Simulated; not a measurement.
# GaN (gallium nitride), Ga35CN36 defect cell: relaxing cell and atoms, relaxing the atoms and phonons

Aim: for GaN (gallium nitride), Ga35CN36 defect cell, 3 runs in a chain (relaxing cell and atoms, relaxing the atoms and phonons).

Program: an electronic-structure code. Level of theory: DFT PBE, scalar-relativistic, plane waves, PAW. These are calculated values, not measurements.

**Measured values to compare with.**

Reference works give room-temperature lattice constants of a = 3.189 Å and c = 5.185 Å [3] and a density of 6.1 g/cm³ [7]. Electron microscopy and diffraction on an epitaxial film on AlN-buffered sapphire gave spacings of 2.59 Å for (0002) and 2.76 Å for (10-10) [14], which match these constants to the precision quoted. The compiled linear expansion coefficients, probably means over a range above room temperature, are 3.17 × 10⁻⁶ /K along c and 5.59 × 10⁻⁶ /K along a [10]; the latter is high against the usual value of roughly 4 × 10⁻⁶ /K. A compiled Poisson's ratio of 0.378 for <0001>, from X-ray measurements of the relative changes of a and c [11], is unusual: the commonly accepted elastic constants give about 0.2 for uniaxial stress along c, and a strain ratio of about 0.5 for biaxial stress in the basal plane. Compiled Raman frequencies at room temperature are 145 (E2 low), 533 (A1 TO), 560 (E1 TO), 567 (E2 high) and 735 cm⁻¹ (A1 LO) [4]; an LO phonon energy of 91.2 meV [10] corresponds to the last of these. The molar specific heat is listed as 38 J/(mol K) at room temperature [5]. Calorimetry on solution-grown single crystals, n-type through oxygen donors, gave a Debye temperature of 863 ± 3 K from a fit between 300 and 1400 K, taken as independent of temperature and with a linear term for thermal expansion [6]. The compiled static dielectric constant is 9.5 perpendicular and 10.4 parallel to c [1], and the high-frequency constant is 5.35 [9].

The compiled band gap is 3.4 eV at 300 K and 3.5 eV at 0 K, and rises with pressure by 4.2 × 10⁻⁶ eV/bar [2]. Even the 0 K gap is lowered by zero-point motion, so a static-lattice gap should be larger. The A, B and C exciton transitions are listed at 3.4751 ± 0.0005, 3.4815 ± 0.001 and 3.493 ± 0.005 eV [4]. The corresponding exciton energies of 20 and 18.5 meV (A and B, photoreflectance) and 22.4 meV (C, photoluminescence) [4] are evidently binding energies; that of A is below the roughly 25 meV now usually accepted. Cyclotron resonance at 6 K gave an electron polaron mass of 0.22 m0 [4], which exceeds the bare band mass. An acoustic deformation potential of 8.54 eV for conduction electrons was deduced, without screening, from low-temperature mobilities of a two-dimensional electron gas [15]. In photoemission from a thick film on c-plane sapphire, Ga 3d and N 1s lie 17.67 and 394.96 eV below the valence-band maximum [8]. An A-plane film on R-plane sapphire, with the band edge extrapolated linearly to 2.06 ± 0.03 eV and Ga 3d at 19.70 eV [13], gives a Ga 3d separation in close agreement. For an unintentionally doped n-type epilayer on sapphire, a photoluminescence activation energy of 0.51 eV was interpreted as the capture barrier for DX-centre formation, with oxygen proposed as the donor [12]. That assignment is doubtful, since oxygen in GaN is known as a shallow donor at ambient pressure.

Sources

[1] a printed reference work, on semiconductor material properties and physical constants tables
[2] a printed reference work, on semiconductor band gaps and basic material parameters
[3] a printed reference work, on crystal structure and properties of common semiconductors
[4] a printed reference work, on lattice and electronic properties of gallium compounds
[5] a printed reference work, on thermal properties of wide bandgap nitride semiconductors
[6] "Heat capacity of $\alpha$-GaN: Isotope Effects" (2005, arXiv:cond-mat/0503522)
[7] a printed reference work, on crystal structures of III-V compound semiconductors
[8] "Valence band offset of β-Ga2O3/wurtzite GaN heterostructure measured by X-ray photoelectron spectroscopy" (2012, doi:10.1186/1556-276X-7-562)
[9] a printed reference work, on basic parameters of gallium nitride semiconductor
[10] a printed reference work, on material properties of III-nitride semiconductors and SiC
[11] a printed reference work, on physical properties of gallium and aluminum nitride
[12] "Metastability from Photoluminescence of n-type GaN" (2004, arXiv:cond-mat/0411224)
[13] "Band offsets of non-polar A-plane GaN/AlN and AlN/GaN heterostructures measured by X-ray photoemission spectroscopy" (2014, doi:10.1186/1556-276X-9-470)
[14] "Study of Edge and Screw Dislocation Density in GaN/Al2O3 Heterostructure" (2019, doi:10.3390/ma12244205)
[15] a printed reference work, on electron transport and Hall analysis of GaN

Compared below:

“Vacancy defect in bulk and at (10\overline10) surface of GaN: A combined first-principles theoretical and experimental analysis”, 2017, arxiv:1710.05670 quotes, for a bulk crystal of GaN: lattice constant a 3.189 Å; lattice constant c 5.186 Å.

How close the calculation comes is told below.

## 1. The starting structure

The structure is hexagonal, space group P6_3mc (No. 186). Conventional cell: a = 3.190 Å, b = 3.190 Å, c = 5.189 Å, α = 90.00°, β = 90.00°, γ = 120.00°. Ga (site symmetry 3m) has 4 N at 1.95 to 1.96 Å as nearest neighbours. N (site symmetry 3m) has 4 Ga at 1.95 to 1.96 Å as nearest neighbours.

Structure file:

```xyz
4
Lattice="3.1900 0.0000 0.0000 -1.5950 2.7626 0.0000 0.0000 0.0000 5.1890" Properties=species:S:1:pos:R:3 pbc="T T T"
Ga    0.0000    1.8417    0.0000
Ga    1.5950    0.9209    2.5945
N     0.0000    1.8417    1.9552
N     1.5950    0.9209    4.5497
```

## 2. Relaxing cell and atoms: GaN (gallium nitride), no spin

input.yaml reads:

```yaml
crystal:
  lattice:
    - [3.19, 0.0, 0.0]
    - [-1.595, 2.7626210381, 0.0]
    - [0.0, 0.0, 5.189]
  atoms:
    - { symbol: Ga, position: [0.3333333333, 0.6666666667, 0.0] }
    - { symbol: Ga, position: [0.6666666667, 0.3333333333, 0.5] }
    - { symbol: "N", position: [0.3333333333, 0.6666666667, 0.3768] }
    - { symbol: "N", position: [0.6666666667, 0.3333333333, 0.8768] }
scf:
  occupations: { method: fixed }
output:
  forces: true
  stress: true
  eigenvalues: true
  write_density: true
  write_potential: true
  elf: true
  volumetric_format: npy
hamiltonian:
  xc: pbe
kpoints:
  mp_grid: { grid: [8, 8, 5] }
basis:
  ecutwfc: 480
relax:
  f_tol: 0.002
  max_steps: 60
  cell: { stress_tol: 0.05 }
```

Command:

```bash
$ dft run input.yaml --threads 16 --pin off --max-ram 24576MiB --backend cpu --events-out ev --progress --plain --runs-dir out
```

Standard output:

```text
Warning: RAYON_NUM_THREADS=16 ignored (pool sized by the plan → 16); use --threads N
Engine: dft, aarch64-unknown-linux-gnu
Pseudopotentials: kind: paw
Pseudopotential: Ga, paw, valence charge 13, recommended cutoff 420 eV (normal), Ga.paw
Pseudopotential: N, paw, valence charge 5, recommended cutoff 420 eV (normal), N.paw
Functional definition: PBE
  parameter kappa = 0.804
  parameter beta = 0.06672455060314922
  exchange = pbe_x(kappa = kappa, mu = beta*pi^2/3)
  correlation = pbe_c(beta = beta)
Crystal: 4 atoms, lattice volume = 45.729 Å³
Basis set: ecut = 480 eV, 1099 PW (Γ), exchange–correlation on 48×48×80 points (8 copies of the dense FFT grid, shifted against one another)
Bands: 22, of which v1, the nominal top of the filled ones, is band 18 counted from 1 (17 counted from 0)
Symmetry: 12 space group operations
Space group: P63mc (ITA 186), of the structure as read, at distance tolerance 3.6e-5 Å
k-points: 30 of 320 (time reversal used)
Non-local potential: Ga, projectors of the file, l = 0: 2, l = 1: 2, l = 2: 3, l = 3: 1
Non-local potential: N, projectors of the file, l = 0: 2, l = 1: 2, l = 2: 1
PAW form: soft (Blöchl's): semilocal exchange-correlation on the pseudo side does not see the compensation charge
PAW one-centre angular grid: Ga, 590 points (default); XC on 64 Gauss nodes
PAW one-centre angular grid: N, 110 points (default); XC on 64 Gauss nodes
Initial density: superposition of atomic densities (neutral atoms: chi_scale 0, normalization atom), corrected by the library's trained network
Initial wavefunctions: pseudopotential atomic-orbital guess
Functional: x = pbe(κ = 0.804, μ = 0.2195149727645171), c = pbe(β = 0.06672455060314922)
SCF iter   1: F=—  HF=-8335.828673 eV  |F-HF|=—  |Δ(HF+E_count)|=         —  Δρ=1.00e-3  dr2=1.82e-4  ethr=1.77e-3  ⟨swp⟩=4.4  Hψ=2356  notcnv=0  defer=28
preconditioner: auto → Resta (q_TF=auto, 2.622 Å⁻¹)  ε∞=5.0  [insulator: Δε(μ)=1.896 eV  Ē_g=16.574 eV  n_scr=22 (ndim 8)  ℏωp=32.9 eV  f_vac=0.008  ε∞_Penn≈5.0]
SCF iter   2: F=—  HF=-8335.829276 eV  |F-HF|=—  |Δ(HF+E_count)|=   6.03e-4  Δρ=5.32e-4  dr2=4.85e-5  ethr=5.07e-7  ⟨swp⟩=2.2  Hψ=1508  notcnv=0  defer=60
SCF iter   3: F=—  HF=-8335.829428 eV  |F-HF|=—  |Δ(HF+E_count)|=   1.52e-4  Δρ=1.19e-4  dr2=3.41e-6  ethr=1.35e-7  ⟨swp⟩=2.2  Hψ=1162  notcnv=0  defer=47
SCF iter   4: F=—  HF=-8335.829432 eV  |F-HF|=—  |Δ(HF+E_count)|=   3.96e-6  Δρ=5.14e-5  dr2=1.00e-6  ethr=9.47e-9  ⟨swp⟩=2.0  Hψ=1200  notcnv=0  defer=57
SCF iter   5: F=—  HF=-8335.829432 eV  |F-HF|=—  |Δ(HF+E_count)|=   3.84e-8  Δρ=2.71e-5  dr2=2.11e-7  ethr=2.79e-9  ⟨swp⟩=2.0  Hψ=1187  notcnv=0  defer=58
SCF iter   6: F=-8335.829432 eV  HF=-8335.829432 eV  |F-HF|=1.59e-8  |Δ(HF+E_count)|=   3.04e-7  Δρ=1.06e-5  dr2=3.74e-8  ethr=2.78e-10  ⟨swp⟩=9.9  Hψ=4887  notcnv=0
SCF 1 converged in 6 iterations: F = -8335.829432 eV  dr2 = 3.74e-8
relax step   1: F+E_penalty+E_count = -8335.82943221 eV  Δ(F+E_penalty+E_count) = +0.000e0 eV  max|allowed force component| = 6.361e-3 eV/Å  Δτ_max = 0.0000 Å  P = +5.133 GPa  Ω = 45.729 Å³  (6 SCF iters, dr2 threshold 1.00e-7 eV, accepted)
Crystal: 4 atoms, lattice volume = 46.483 Å³
Initial density: handed on by an earlier stage of this run
Initial wavefunctions: those handed on with the density
iter 1 solved again at ethr=1.44e-5 eV; its pass at ethr=3.10e-3 eV (dr2=5.19e-3 eV) is discarded
SCF iter   1: F=—  HF=-8335.847276 eV  |F-HF|=—  |Δ(HF+E_count)|=         —  Δρ=3.15e-3  dr2=5.20e-3  ethr=1.44e-5  ⟨swp⟩=1.0  Hψ=3058  notcnv=0  defer=53
preconditioner: auto → Resta (q_TF=auto, 2.615 Å⁻¹)  ε∞=4.9  [insulator: Δε(μ)=1.767 eV  Ē_g=16.463 eV  n_scr=22 (ndim 8)  ℏωp=32.7 eV  f_vac=0.012  ε∞_Penn≈4.9]
SCF iter   2: F=—  HF=-8335.845909 eV  |F-HF|=—  |Δ(HF+E_count)|=   1.37e-3  Δρ=6.85e-4  dr2=2.28e-4  ethr=1.44e-5  ⟨swp⟩=2.0  Hψ=892  notcnv=0  defer=59
SCF iter   3: F=—  HF=-8335.845935 eV  |F-HF|=—  |Δ(HF+E_count)|=   2.59e-5  Δρ=4.13e-4  dr2=6.93e-5  ethr=6.32e-7  ⟨swp⟩=1.8  Hψ=1070  notcnv=0  defer=18
SCF iter   4: F=—  HF=-8335.845962 eV  |F-HF|=—  |Δ(HF+E_count)|=   2.69e-5  Δρ=1.05e-4  dr2=4.45e-6  ethr=1.92e-7  ⟨swp⟩=3.0  Hψ=1332  notcnv=0  defer=57
SCF iter   5: F=—  HF=-8335.845960 eV  |F-HF|=—  |Δ(HF+E_count)|=   2.69e-6  Δρ=5.11e-5  dr2=7.35e-7  ethr=1.24e-8  ⟨swp⟩=2.0  Hψ=1196  notcnv=0  defer=57
SCF iter   6: F=-8335.845961 eV  HF=-8335.845961 eV  |F-HF|=2.95e-8  |Δ(HF+E_count)|=   1.19e-6  Δρ=9.87e-6  dr2=4.19e-8  ethr=1.11e-9  ⟨swp⟩=10.4  Hψ=5054  notcnv=0
SCF 2 converged in 6 iterations: F = -8335.845961 eV  dr2 = 4.19e-8
relax step   2: F+E_penalty+E_count = -8335.84596074 eV  Δ(F+E_penalty+E_count) = -1.653e-2 eV  max|allowed force component| = 8.737e-3 eV/Å  Δτ_max = 0.0008 Å  P = +2.045 GPa  Ω = 46.483 Å³  energy of the carried Pulay correction = -2.999e-4 eV  (6 SCF iters, dr2 threshold 4.00e-7 eV, accepted)
Crystal: 4 atoms, lattice volume = 46.997 Å³
iter 1 solved again at ethr=6.17e-6 eV; its pass at ethr=3.10e-3 eV (dr2=2.22e-3 eV) is discarded
SCF iter   1: F=—  HF=-8335.849710 eV  |F-HF|=—  |Δ(HF+E_count)|=         —  Δρ=2.05e-3  dr2=2.24e-3  ethr=6.17e-6  ⟨swp⟩=2.0  Hψ=2871  notcnv=0  defer=58
preconditioner: auto → Resta (q_TF=auto, 2.610 Å⁻¹)  ε∞=4.9  [insulator: Δε(μ)=1.703 eV  Ē_g=16.388 eV  n_scr=22 (ndim 8)  ℏωp=32.5 eV  f_vac=0.012  ε∞_Penn≈4.9]
SCF iter   2: F=—  HF=-8335.849122 eV  |F-HF|=—  |Δ(HF+E_count)|=   5.87e-4  Δρ=4.48e-4  dr2=1.01e-4  ethr=6.17e-6  ⟨swp⟩=2.0  Hψ=893  notcnv=0  defer=59
SCF iter   3: F=—  HF=-8335.849143 eV  |F-HF|=—  |Δ(HF+E_count)|=   2.10e-5  Δρ=2.76e-4  dr2=3.07e-5  ethr=2.79e-7  ⟨swp⟩=2.1  Hψ=1047  notcnv=0  defer=2
SCF iter   4: F=—  HF=-8335.849157 eV  |F-HF|=—  |Δ(HF+E_count)|=   1.32e-5  Δρ=7.53e-5  dr2=2.16e-6  ethr=8.52e-8  ⟨swp⟩=2.0  Hψ=1073  notcnv=0  defer=28
SCF iter   5: F=-8335.849156 eV  HF=-8335.849155 eV  |F-HF|=4.55e-7  |Δ(HF+E_count)|=   1.61e-6  Δρ=3.72e-5  dr2=3.73e-7  ethr=1.11e-9  ⟨swp⟩=11.1  Hψ=6184  notcnv=0
SCF 3 converged in 5 iterations: F = -8335.849156 eV  dr2 = 3.73e-7
relax step   3: F+E_penalty+E_count = -8335.84915557 eV  Δ(F+E_penalty+E_count) = -3.195e-3 eV  max|allowed force component| = 6.698e-3 eV/Å  Δτ_max = 0.0004 Å  P = +0.086 GPa  Ω = 46.997 Å³  energy of the carried Pulay correction = -5.019e-4 eV  (5 SCF iters, dr2 threshold 4.00e-7 eV, accepted)
[... 7 lines left out ...]
relax step   4: F+E_penalty+E_count = -8335.84915892 eV  Δ(F+E_penalty+E_count) = -3.347e-6 eV  max|allowed force component| = 4.956e-3 eV/Å  Δτ_max = 0.0005 Å  P = +0.073 GPa  Ω = 47.001 Å³  energy of the carried Pulay correction = -5.034e-4 eV  (3 SCF iters, dr2 threshold 8.02e-8 eV, accepted)
[... 8 lines left out ...]
relax step   5: F+E_penalty+E_count = -8335.84915890 eV  Δ(F+E_penalty+E_count) = +1.507e-8 eV  max|allowed force component| = 2.852e-4 eV/Å  Δτ_max = 0.0004 Å  P = +0.000 GPa  Ω = 47.020 Å³  energy of the carried Pulay correction = -5.110e-4 eV  (4 SCF iters, dr2 threshold 2.04e-8 eV, accepted)
Initial wavefunctions: pseudopotential atomic-orbital guess (no wavefunctions were taken with the density)
iter 1 solved again at ethr=3.27e-8 eV; its pass at ethr=3.10e-3 eV (dr2=1.18e-5 eV) is discarded
SCF iter   1: F=—  HF=-8335.849373 eV  |F-HF|=—  |Δ(HF+E_count)|=         —  Δρ=2.58e-4  dr2=8.45e-7  ethr=3.27e-8  ⟨swp⟩=3.1  Hψ=4270  notcnv=0  defer=60
preconditioner: auto → Resta (q_TF=auto, 2.610 Å⁻¹)  ε∞=4.9  [insulator: Δε(μ)=1.714 eV  Ē_g=16.386 eV  n_scr=22 (ndim 8)  ℏωp=32.5 eV  f_vac=0.011  ε∞_Penn≈4.9]
SCF iter   2: F=—  HF=-8335.849676 eV  |F-HF|=—  |Δ(HF+E_count)|=   3.03e-4  Δρ=1.34e-4  dr2=4.36e-7  ethr=2.35e-9  ⟨swp⟩=2.0  Hψ=1134  notcnv=0  defer=3
SCF iter   3: F=—  HF=-8335.849768 eV  |F-HF|=—  |Δ(HF+E_count)|=   9.25e-5  Δρ=2.94e-5  dr2=1.93e-8  ethr=1.21e-9  ⟨swp⟩=2.0  Hψ=1065  notcnv=0  defer=3
SCF iter   4: F=—  HF=-8335.849773 eV  |F-HF|=—  |Δ(HF+E_count)|=   4.58e-6  Δρ=4.69e-6  dr2=1.12e-9  ethr=5.36e-11  ⟨swp⟩=2.0  Hψ=1200  notcnv=0  defer=3
SCF iter   5: F=—  HF=-8335.849773 eV  |F-HF|=—  |Δ(HF+E_count)|=   1.10e-7  Δρ=1.16e-6  dr2=5.24e-10  ethr=3.12e-12  ⟨swp⟩=2.0  Hψ=1200  notcnv=0  defer=3
SCF iter   6: F=—  HF=-8335.849773 eV  |F-HF|=—  |Δ(HF+E_count)|=   1.31e-9  Δρ=7.64e-7  dr2=7.61e-11  ethr=1.46e-12  ⟨swp⟩=2.1  Hψ=855  notcnv=0  defer=3
SCF iter   7: F=-8335.849773 eV  HF=-8335.849773 eV  |F-HF|=2.18e-11  |Δ(HF+E_count)|=   2.75e-9  Δρ=1.05e-7  dr2=4.84e-12  ethr=1.00e-12  ⟨swp⟩=7.0  Hψ=3533  notcnv=0
SCF 6 converged in 7 iterations: F = -8335.849773 eV  dr2 = 4.84e-12
relax step   6: F+E_penalty+E_count = -8335.84977288 eV  Δ(F+E_penalty+E_count) = -6.140e-4 eV  max|allowed force component| = 2.603e-4 eV/Å  Δτ_max = 0.0000 Å  P = +0.023 GPa  Ω = 47.020 Å³  stress off target by 3.57e-2 GPa  SCF on the basis re-selected at this cell (its energy is not comparable with the rows above)  (7 SCF iters)
basis re-selected at this cell: Δ(F+E_penalty+E_count) = -6.140e-4 eV, ΔP = +0.023 GPa vs the last step (what re-selecting the basis moved, of the pressure what is left beyond the Pulay correction that the steps carried, after the strain that the cell walked since its last selection, with what the two solves' SCF thresholds leave and, on support functions, any second-order correction that the steps lacked; it is no measure of the basis error at this ecutwfc). This SCF's stress stands 3.57e-2 GPa from its target on what of the cell is left free (relax.cell.stress_tol is 5.00e-2 GPa) and its largest allowed force component is 2.60e-4 eV/Å (relax.f_tol is 2.00e-3 eV/Å): within both
SCF converged after 7 iterations
Free energy (F): -8335.849773 eV
Harris-Foulkes:  -8335.849773 eV  (|F-HF|=2.18e-11)
Internal energy: -8335.849773 eV  (E = F + TS)
E sigma→0 (E₀):  -8335.849773 eV
Fermi energy:    9.264536 eV
--- Per-component energies (eV) ---
  E_band       = -24.040945
  E_kinetic    = 491.894513
  E_local      = -3949.658228  (includes V_loc(G=0)·N_el)
  E_nonlocal   = 949.417325
  E_hartree    = 1813.880229
  E_xc         = -256.726667
  E_vxc        = -267.125730  (∫ρ·V_xc dr)
  E_paw        = -4241.461320  (= ΣΔE_a)
  E_vpaw       = -876.329254  (= ΣTr[D̂ρ^β])
  E_aug_tail   = -0.000109  (compensation charges beyond the density's cutoff)
  E_ewald      = -3143.195516
  E_smearing   = -0.000000  (= −TS)
  E_closure    = -0.000000  (closes the sum)
  Σ components = -8335.849773   (vs F -8335.849773, Δ=0.00e0)
--- Forces (eV/Å), atoms counted from 1 ---
  atom   1  Ga     0.00000000     0.00000000    -0.00026041
  atom   2  Ga    -0.00000000    -0.00000000    -0.00026041
  atom   3  N      0.00000000     0.00000000     0.00026026
  atom   4  N      0.00000000    -0.00000000     0.00026026
  max |Σ_I F_I| component: 3.11e-7 eV/Å
--- Stress (GPa, compression-positive) ---
        0.035717       0.000000       0.000000
        0.000000       0.035717       0.000000
        0.000000      -0.000000      -0.002230
  P = ⅓ Tr σ = 0.0231 GPa (0.231 kbar)
--- Band table (eV; the first three rows and the last of 30) ---
  k-point 0: bands = ["-6.4701", "-5.6689", "-4.2028", "-4.1888", "-4.1888", "-4.1335", "-4.1335", "-3.9603", "-3.9603", "-3.8710", "-3.8710", "-2.6151", "2.4021", "8.2693", "8.2693", "9.2276", "9.2645", "9.2645", "10.9779", "13.3352", "18.2856", "19.0027"]
  k-point 1: bands = ["-6.3632", "-5.7046", "-4.1868", "-4.1868", "-4.1657", "-4.1418", "-4.1418", "-3.9487", "-3.9487", "-3.8767", "-3.8767", "-2.9721", "3.0636", "8.1362", "8.3600", "8.3600", "9.1652", "9.1652", "11.8917", "13.4096", "18.0216", "18.9553"]
  k-point 2: bands = ["-6.1010", "-5.8420", "-4.1779", "-4.1779", "-4.1605", "-4.1605", "-4.0018", "-3.9219", "-3.9219", "-3.8946", "-3.8946", "-3.5917", "4.5817", "6.3825", "8.6017", "8.6017", "8.9093", "8.9093", "12.9969", "13.4652", "17.5906", "17.8298"]
  k-point 29: bands = ["-5.5372", "-5.5214", "-4.1041", "-4.0825", "-4.0768", "-4.0264", "-3.9490", "-3.9388", "-3.9107", "-3.9075", "-2.2868", "-2.1875", "3.1431", "3.3097", "5.1705", "5.8628", "7.5363", "7.8334", "14.9948", "15.5521", "16.5378", "17.0177"]
--- Relaxed structure (5 steps of the walk, 5 accepted, 1 SCFs on fresh bases) ---
  F+E_penalty+E_count = -8335.84977288 eV   max|allowed force component| = 2.603e-4 eV/Å   (the final SCF, on the basis selected at the relaxed cell)
  cell:  # Å, volume = 47.0203 Å³
    - [3.2180015698701343, 0.0, 3.398027448265621e-18]
    - [-1.6090007849350672, 2.786871108925741, -1.6990137241328103e-18]
    - [5.527386968326676e-18, 4.190137961068307e-34, 5.243023916462429]
  atoms:
    - { symbol: Ga, position: [0.3333333333333333, 0.6666666666666666, 4.5674305809131555e-5] }
    - { symbol: Ga, position: [0.6666666666666666, 0.3333333333333333, 0.5000456743058092] }
    - { symbol: N, position: [0.3333333333333333, 0.6666666666666666, 0.3767543256941909] }
    - { symbol: N, position: [0.6666666666666666, 0.3333333333333333, 0.8767543256941909] }
```

Wall time 4.6 s (16 threads of Arm Neoverse N1, shared host); peak memory 0.55 GiB.

Step by step:

```csv
step,E - E(step 1) (eV/cell),largest force component (eV/Å),pressure (GPa),volume (Å³)
1,0.0000,0.0064,5.13,45.73
2,-0.0165,0.0087,2.05,46.48
3,-0.0197,0.0067,0.09,47.00
4,-0.0197,0.0050,0.07,47.00
5,-0.0197,0.0003,0.00,47.02
6,-0.0203,0.0003,0.02,47.02
```

Step 1 is the start. Step 6 repeats the geometry before it on a plane-wave basis chosen anew for that cell, so its energy need not be comparable with the rows above.

|  | before | after | change |
| --- | --- | --- | --- |
| a (Å) | 3.190 | 3.218 | +0.9 % |
| b (Å) | 3.190 | 3.218 | +0.9 % |
| c (Å) | 5.189 | 5.243 | +1.0 % |
| volume (Å³/atom) | 11.43 | 11.76 | +2.8 % |
| shortest distance (Å) | 1.950 | 1.967 | +0.9 % |
| space group (0.01 Å) | P6_3mc | P6_3mc | same |

Forces and stress were held to the start's 12 operations: a distortion of lower symmetry was not tested.

Density in a lattice plane of the grid's cell (edges 3.22 and 5.24 Å, at 0.333 of the third edge), which holds Ga and N.

Ten even steps from '0' (0.06 e/Å³) to '9' (40.14 e/Å³):
```
00000000000000
00000000000000
00000000000000
00000000000000
00000000000000
00000000000000
00000000000000
00000000000000
00000000254100
00000000498200
00000000254100
00000000000000
00000000000000
00000000000000
00000000000000
00000000000000
00000000000000
00000000000000
00000000000000
00000000000000
```
Columns run along the first of these edges and rows up along the second, over one cell in 14 and 20 even steps from the bottom left corner. Atoms in the plane (fractional): Ga at (0.67, 0.50), N at (0.67, 0.88).

ELF in the same plane.

Values, 12 rows by 8 columns:
```
0.44 0.18 0.23 0.61 0.79 0.37 0.54 0.82
0.48 0.15 0.22 0.62 0.77 0.41 0.55 0.78
0.29 0.07 0.11 0.42 0.74 0.83 0.82 0.66
0.13 0.05 0.06 0.18 0.27 0.31 0.29 0.24
0.17 0.18 0.19 0.19 0.17 0.07 0.09 0.21
0.26 0.47 0.44 0.24 0.10 0.11 0.03 0.16
0.44 0.64 0.61 0.34 0.17 0.08 0.09 0.21
0.49 0.61 0.58 0.40 0.21 0.23 0.21 0.22
0.29 0.42 0.39 0.24 0.12 0.10 0.10 0.14
0.14 0.20 0.19 0.12 0.07 0.06 0.06 0.08
0.17 0.19 0.18 0.20 0.34 0.43 0.41 0.29
0.27 0.21 0.21 0.40 0.75 0.77 0.78 0.69
```
Columns run along the first of these edges and rows up along the second, over one cell in 8 and 12 even steps from the bottom left corner. Atoms in the plane (fractional): Ga at (0.67, 0.50), N at (0.67, 0.88).

Both are smooth fields of the valence electrons: close to the nuclei they are not physical.

Outside the cores ELF peaks at 0.86 on the N–Ga line, 0.7 Å from N; 0.85 in the shell around N, 0.6 Å from N.

(Continued in part 2 of 2.)
